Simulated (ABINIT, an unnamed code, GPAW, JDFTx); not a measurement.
# ZnSiP2: band gap by level of theory

**What was measured.** The band gap of ZnSiP2 (I-42d) is reported as 2.1 eV (arxiv:1506.05371). The runs below try to reproduce it.

```cif
data_structure
_symmetry_space_group_name_H-M 'I-42d'
_symmetry_Int_Tables_number 122
_cell_length_a 5.3734
_cell_length_b 5.3734
_cell_length_c 10.4601
_cell_angle_alpha 90.000
_cell_angle_beta 90.000
_cell_angle_gamma 90.000
_cell_volume 302.02
loop_
_atom_site_label
_atom_site_type_symbol
_atom_site_symmetry_multiplicity
_atom_site_Wyckoff_symbol
_atom_site_fract_x
_atom_site_fract_y
_atom_site_fract_z
_atom_site_occupancy
Zn1 Zn 4 a 0.00000 0.50000 0.25000 1
P1 P 8 d 0.25000 0.76730 0.37500 1
Si1 Si 4 b 0.50000 0.00000 0.25000 1
```

| rung | level | program and potentials | cutoff (eV) | k mesh | task | core time | chip | band gap (eV) | miss (eV) | notes |
| --- | --- | --- | --- | --- | --- | --- | --- | --- | --- | --- |
| GGA | PBEsol | unnamed code, all-electron LAPW, scalar-relativistic | - | 7 × 7 × 7 | band structure | 5.4 min | Arm Neoverse V1 | 1.19 | -0.91 | - |
| LDA | LDA | unnamed code, all-electron LAPW, scalar-relativistic | - | 7 × 7 × 7 | band structure | 5.5 min | Arm Neoverse V1 | 1.19 | -0.91 | - |
| GGA | PBE | unnamed code, all-electron LAPW, scalar-relativistic | - | 7 × 7 × 7 | band structure | 5.9 min | Arm Neoverse V1 | 1.31 | -0.79 | - |
| GGA | PBE | ABINIT, JTH PAW PBE v2.0 | 544 | 4 × 4 × 4 | single point | - | Arm Neoverse N1 | 1.32 | -0.78 | 6.5 valence electrons an atom on average |
| GGA | PBE | JDFTx, PseudoDojo-SR-PBE-0.5-standard with smoothed tails | 1143 | 3 × 3 × 3 | band structure | - | Arm Neoverse V2 | 1.31 | -0.79 | coarse mesh; 8.5 valence electrons an atom on average; from the band path |
| GGA | PBEsol | JDFTx, PseudoDojo-SR-PBEsol-0.4.1-standard with smoothed tails | 1143 | 3 × 3 × 3 | band structure | - | Arm Neoverse V2 | 1.19 | -0.91 | coarse mesh; 8.5 valence electrons an atom on average; from the band path |
| LDA | LDA | JDFTx, PseudoDojo-SR-LDA-0.4.1-standard with smoothed tails | 980 | 3 × 3 × 3 | band structure | - | Arm Neoverse V1 | 1.20 | -0.90 | coarse mesh; 8.5 valence electrons an atom on average; from the band path |
| GGA | PBEsol | ABINIT, JTH PAW PBE v2.0 | 544 | 4 × 4 × 4 | single point | - | Arm Neoverse N1 | 1.20 | -0.90 | potentials made for PBE; 6.5 valence electrons an atom on average |
| LDA | LDA | GPAW, the program's PAW data sets (release 1.2.1) made for this functional | 600 | 5 × 5 × 5 | band structure | - | Arm Neoverse V1 | 1.19 | -0.91 | 6.5 valence electrons an atom on average |
| GGA | PBE | GPAW, GPAW PAW data sets (gpaw-data 1.2.1) | 600 | 5 × 5 × 5 | band structure | - | Arm Neoverse V1 | 1.31 | -0.79 | 6.5 valence electrons an atom on average |

Times are single runs on shared hosts, so they are rough; meshes, cutoffs and the tasks' sizes weigh on the time. All rows: no spin polarisation. Gaps are the least found on the k mesh or the band path, and a mesh can miss the band edges. Meshes differ between rows, which moves values too. All levels ran on this one cell, unrelaxed unless noted. Meshes are those of the run's cell of 8 atoms unless a note names another. Misses use the values as printed. Runs on faulty files, with rough fits or with known faults for this quantity aren't shown. No row holds spin-orbit coupling.

By rung: LDA 1.19; GGA 1.19 to 1.32; LDA on coarse meshes 1.20; GGA on coarse meshes 1.19 to 1.31 (eV). Measured: 2.1 eV (arxiv:1506.05371). Closest, coarse meshes and atomic bases left aside, is PBE with ABINIT, JTH PAW PBE v2.0 (-0.78 eV), and PBE misses by -0.79 eV on plain settings. LDA and GGA gaps fall short mostly because these functionals lack the derivative discontinuity; the runs are for a static lattice, while measurements hold temperature and zero-point motion.
